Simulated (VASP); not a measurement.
# Settings for RbCl: self-consistent run

RbCl, Fm-3m (no. 225), 2 atoms in the cell. RPBE; PAW potentials Rb_sv, Cl (PBE set). VASP 6.6.1.

Wanted: levels at the zone centre within 0.01 eV.

What the run is for: levels.

Caution: the series after EDIFF ran at its loose choice, so their scatter is partly unfinished convergence.

Levels at the zone centre: counted from the valence top at that point.

POSCAR:
```
RbCl
1.0
    0.0000000000      3.2740000000      3.2740000000
    3.2740000000      0.0000000000      3.2740000000
    3.2740000000      3.2740000000      0.0000000000
Rb Cl
1 1
Direct
    0.0000000000      0.0000000000      0.0000000000
    0.5000000000      0.5000000000      0.5000000000
```

The series start from Plane-wave cutoff (eV): 340; k-point mesh: 6 × 6 × 6; Precision mode (PREC): Accurate; Electronic threshold (eV): 1e-6; Bands in all (NBANDS): 18; Aspherical gradient terms in the spheres (LASPH): yes; Electronic algorithm: ALGO=Normal; Delay and inner steps: defaults; Placing of the Fermi level (EFERMI): EFERMI=MIDGAP. Each series keeps the choices made before it, and each single choice may use up half of a tolerance.

## Plane-wave cutoff (eV)

| Plane-wave cutoff (eV) | Levels at the zone centre, largest deviation (eV) | SCF iterations | Time (s) |
|---|---|---|---|
| 210 | 0.001 | 13 | 4.2 |
| 260 | 0.002 | 13 | 4.3 |
| 300 | 0.001 | 13 | 6.6 |
| 340 | 0.002 | 13 | 7.3 |
| 390 | 0.002 | 13 | 8.8 |
| 460 | 0.001 | 13 | 9.2 |
| 550 | 0.000 | 13 | 14 |
| 690 (reference) | 0.000 | 13 | 23 |

Chosen: 210, the loosest value from which every tighter one stays within half of the tolerance.

## k-point mesh

| k-point mesh | Levels at the zone centre, largest deviation (eV) | SCF iterations | Time (s) |
|---|---|---|---|
| 2 × 2 × 2 | 0.026 | 13 | 2.7 |
| 3 × 3 × 3 | 0.001 | 13 | 3.0 |
| 4 × 4 × 4 | 0.000 | 13 | 3.1 |
| 5 × 5 × 5 | 0.000 | 13 | 3.5 |
| 6 × 6 × 6 | 0.000 | 13 | 4.2 |
| 7 × 7 × 7 | 0.000 | 13 | 4.4 |
| 9 × 9 × 9 | 0.000 | 13 | 5.8 |
| 12 × 12 × 12 (reference) | 0.000 | 13 | 11 |

Chosen: 3 × 3 × 3.

## Precision mode (PREC)

| Precision mode (PREC) | Levels at the zone centre, largest deviation (eV) | SCF iterations | Time (s) |
|---|---|---|---|
| SingleN | 0.004 | 13 | 1.9 |
| Normal | 0.005 | 14 | 1.8 |
| Accurate (reference) | 0.000 | 13 | 3.0 |

Chosen: SingleN.

## Electronic threshold (eV)

| Electronic threshold (eV) | Levels at the zone centre, largest deviation (eV) | SCF iterations | Time (s) |
|---|---|---|---|
| 0.001 | 0.007 | 10 | 1.6 |
| 0.0001 | 0.000 | 11 | 1.6 |
| 1e-5 | 0.000 | 11 | 1.7 |
| 1e-6 | 0.000 | 13 | 1.9 |
| 1e-7 | 0.000 | 13 | 1.9 |
| 1e-8 (reference) | 0.000 | 18 | 2.3 |

Chosen: 0.0001.

## Bands in all (NBANDS)

| Bands in all (NBANDS) | Levels at the zone centre, largest deviation (eV) | SCF iterations | Time (s) |
|---|---|---|---|
| 9 | 0.002 | 11 | 1.7 |
| 10 | 0.002 | 11 | 1.5 |
| 12 | 0.002 | 11 | 1.9 |
| 14 | 0.002 | 11 | 1.7 |
| 18 | 0.001 | 11 | 1.6 |
| 28 (reference) | 0.000 | 11 | 2.4 |

Chosen: 9.

## Aspherical gradient terms in the spheres (LASPH)

| Aspherical gradient terms in the spheres (LASPH) | Levels at the zone centre, largest deviation (eV) | SCF iterations | Time (s) |
|---|---|---|---|
| yes | 0.000 | 11 | 1.7 |
| no | 0.000 | 11 | 1.0 |

Chosen: yes; no would be accurate enough too and is faster here.

## Electronic algorithm

| Electronic algorithm | Levels at the zone centre, largest deviation (eV) | SCF iterations | Time (s) |
|---|---|---|---|
| ALGO=Normal | 0.000 | 11 | 1.7 |
| ALGO=Fast | 0.003 | 13 | 2.1 |
| ALGO=VeryFast | 0.001 | 19 | 1.6 |
| ALGO=All ISEARCH=1 | 0.001 | 13 | 2.2 |
| ALGO=All ISEARCH=0 | 0.001 | 13 | 2.3 |
| ALGO=Damped TIME=0.4 | 0.007 | 16 | 2.1 |
| ALGO=Damped TIME=0.1 | 0.002 | 22 | 2.5 |

Chosen: ALGO=Normal; no other choice that stays within half of the tolerance saves 30 % of the time.

All of these runs have EDIFF = 0.0001, as chosen above, so part of the differences may be unfinished self-consistency or another electronic state.

## Delay and inner steps

| Delay and inner steps | Levels at the zone centre, largest deviation (eV) | SCF iterations | Time (s) |
|---|---|---|---|
| defaults | 0.000 | 11 | 1.7 |
| NELMDL=-2 | 0.001 | 10 | 2.0 |
| NELMDL=-8 | 0.000 | 14 | 1.6 |
| NELMDL=-12 | 0.000 | 18 | 1.8 |
| NRMM=2 | 0.000 | 11 | 1.9 |
| NRMM=6 | 0.000 | 11 | 1.8 |
| WEIMIN=0.001 | 0.000 | 11 | 1.8 |

Chosen: defaults.

## Placing of the Fermi level (EFERMI)

| Placing of the Fermi level (EFERMI) | Levels at the zone centre, largest deviation (eV) | SCF iterations | Time (s) |
|---|---|---|---|
| EFERMI=MIDGAP | 0.000 | 11 | 1.7 |
| EFERMI=LEGACY | 0.000 | 11 | 1.8 |

Chosen: EFERMI=MIDGAP.

## All choices together

| Input | Levels at the zone centre, largest deviation (eV) | Time (s) |
|---|---|---|
| the program's defaults (naive) | 0.003 | 1.6 |
| chosen settings | 0.002 | 1.7 |
| reference settings throughout | 0.000 | 117 |

The tolerance is met.

Values of the reference run: Levels at the zone centre: 0, 0, 5.396 eV from the valence top at Gamma.

## The input

INCAR:
```
SYSTEM = RbCl
GGA = RP ; ISMEAR = 0
SIGMA = 0.03 ; LWAVE = .FALSE.
LCHARG = .FALSE. ; ISIF = 2
PREC = SingleN ; LASPH = .TRUE.
LREAL = .FALSE. ; ALGO = Normal
EDIFF = 1E-4 ; NELM = 120
GGA_COMPAT = .FALSE. ; ENCUT = 210
EFERMI = MIDGAP ; NBANDS = 9
```

KPOINTS:
```
Automatic mesh
0
Gamma
  3 3 3
  0 0 0
```

Commands:
```
cat potpaw_PBE.64/Rb_sv/POTCAR potpaw_PBE.64/Cl/POTCAR > POTCAR
mpirun -np 1 vasp_std > vasp.out
```

The naive input happens to agree within the tolerance here, in 1.6 s.

The chosen input took VASP 6.6.1 1.7 s on 1 core (Intel Xeon 6975P-C (Granite Rapids)), a shared host.

## An input that fails: one k point for a small cell

It runs to its end, but against the unchanged starting input it is off by 1.191 eV in the levels at the zone centre.

k mesh: 6 × 6 × 6 becomes 1 × 1 × 1.

Changes against the starting input:
```
- NELM = 120
+ NELM = 80
```
